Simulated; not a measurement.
**Al: all-electron results**

```
CELL_PARAMETERS angstrom
-1.59122 1.59122 1.59122
1.59122 -1.59122 1.59122
1.59122 1.59122 -1.59122
ATOMIC_POSITIONS crystal
Al 0.00000 0.00000 0.00000
```

The cell is the one relaxed in the Materials Project (mp-998860), not relaxed further here; entries there can be hypothetical.

The calculation used DFT, r2SCAN, all-electron LAPW, scalar-relativistic.

The runs use a Γ-centred 18×18×18 k mesh, Fermi–Dirac smearing of 0.08 eV, basis error target 0.5 meV/atom, no spin polarisation.

* Pressure at this cell: 0.60 GPa
* Band gap: none: with an odd electron count and no spin polarisation the bands can't all be full, a metal in this set-up (spin order or a larger cell could open a gap)
* Density of states at the Fermi level (0.2 eV bin): 0.38 states/eV per cell
* Volume per atom: 16.12 Å³

Timing: the run behind this took 8 s on one thread (processor not recorded). Launch command: `dft run input.yaml --threads 1 --pin off --max-ram 2048MiB --backend cpu --events-out ev --progress --plain --runs-dir out`. The program was a development build.
